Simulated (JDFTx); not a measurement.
## BaO under changes of volume

One of the cells (20.797 Å³/atom); the others are scaled copies at fixed shape and fractional positions:

```
Ba O
1.0
     0.00000    2.75000    2.75000
     2.75000    0.00000    2.75000
     2.75000    2.75000    0.00000
Ba O
1 1
Direct
  0.00000 0.00000 0.00000
  0.50000 0.50000 0.50000
```

```yaml
Program: JDFTx 1.7.0 (patched build)
Functional: PBEsol
Potentials_or_basis: PseudoDojo-SR-PBEsol-0.4.1-standard
Cutoff: 1143 eV
Density_cutoff: 9143 eV
k_mesh: 8 × 8 × 8
Occupations: fermi-dirac, width 0.05 eV
Spin: no spin polarisation
```

```csv
volume (Å³/atom),energy over the lowest point (meV/atom),pressure (GPa),gap on the mesh (eV)
19.549,23.44,6.0,1.57
19.965,?,?,?
20.381,3.05,2.0,1.75
20.797,0.00,0.3,1.83
21.213,1.05,-1.1,1.90
21.629,5.75,-2.5,1.97
22.045,13.72,-3.7,2.03
```

Question: What does the run at 19.965 Å³/atom give?

Answer: Energy over the lowest point 10.68 meV/atom; pressure 3.9 GPa; gap on the mesh 1.67 eV.

Worked out: A Birch-Murnaghan fit of order 3 (a polynomial in V^(-2/3)) to the other rows has its minimum at 20.89 Å³/atom with B0 = V·E''(V) = 77 GPa and B' = 4.7. It gives 10.68 meV/atom at 19.965 Å³/atom, against the run's 10.68, and -dE/dV = 3.9 GPa, against 3.9. A parabola through the other rows of the gap, of slope 4.3 eV per unit of ln V (its deformation potential) there, gives 1.66 eV, against the run's 1.67.

Energies are extrapolated to zero smearing.

Caveats: this release of the barium file is off; spin-orbit coupling is left out, which moves the levels of the heavy elements.

A mesh can miss the band edges.

Timing: 7 timed runs behind this (PBEsol equation of state; inputs of 2 atoms) took 3 to 3.5 min of wall time each (median 3.1 min), on one thread of Arm Neoverse N1. Launch command: `jdftx -c 1 -i BaO.in -o BaO.out`. The hosts were shared, so the times are rough.
